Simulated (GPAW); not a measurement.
Crystal: Sn.

```
Sn
1.0
    -1.89114    1.89779    1.87320
     1.89711   -1.92154    1.90292
     1.88324    1.91364   -1.89694
Sn
1
Direct
  0.00000 0.00000 0.00000
```

This isn't the form of Sn at room conditions, which is tetragonal (white tin).

The cell isn't the ideal one: cell sheared at random, sigma 0.01, atoms nudged by 0.01 Å.

* Program: GPAW 26.7.0
* Task: relaxation of cell and atoms
* Functional: PBEsol
* Potentials or basis: PAW data sets generated in the run's folder for this functional
* Cutoff: 600 eV
* Basis: pw
* k mesh: 9 × 8 × 8
* Occupations: fermi-dirac, width 0.05 eV
* Spin: no spin polarisation

At the start: pressure -2.2 GPa; volume 27.20 Å³/atom.

Question: Where does the relaxation end?

Answer: Over 14 steps the energy falls by 30.7 meV/atom and the volume is 25.96 Å³/atom (-4.6 %); space group C2/m (No. 12, to 0.05 Å).

The path:
```
step  energy change (eV)  largest force (eV/Å)  pressure (GPa)  volume (Å³)
   1              0.0000                0.0000           -2.15        27.20
   2             -0.0084                0.0000           -1.42        26.78
   3             -0.0185                0.0000            1.42        25.48
   4             -0.0209                0.0000            0.46        25.86
   5             -0.0226                0.0000            0.10        26.00
   6             -0.0244                0.0000           -0.37        26.18
   7             -0.0248                0.0000           -0.25        26.11
   8             -0.0264                0.0000            1.27        25.47
   9             -0.0281                0.0000            0.29        25.85
  10             -0.0296                0.0000            0.31        25.83
  11             -0.0303                0.0000            0.22        25.86
  12             -0.0306                0.0000            0.10        25.91
  13             -0.0307                0.0000            0.03        25.94
  14             -0.0307                0.0000            0.00        25.96
```

Final structure:
```cif
data_structure
_symmetry_space_group_name_H-M 'P 1'
_symmetry_Int_Tables_number 1
_cell_length_a 3.1738
_cell_length_b 3.2514
_cell_length_c 3.2516
_cell_angle_alpha 115.942
_cell_angle_beta 105.709
_cell_angle_gamma 105.654
_cell_volume 25.96
loop_
_atom_site_label
_atom_site_type_symbol
_atom_site_fract_x
_atom_site_fract_y
_atom_site_fract_z
_atom_site_occupancy
Sn1 Sn 0.00000 0.00000 0.00000 1
```

Caveat: the real-space grid changes only in steps as the cell moves.

Run time: the PBEsol cell relaxation behind this took 7.9 min on one thread of AMD EPYC 7R43 (Zen 3). The host was shared with other jobs.
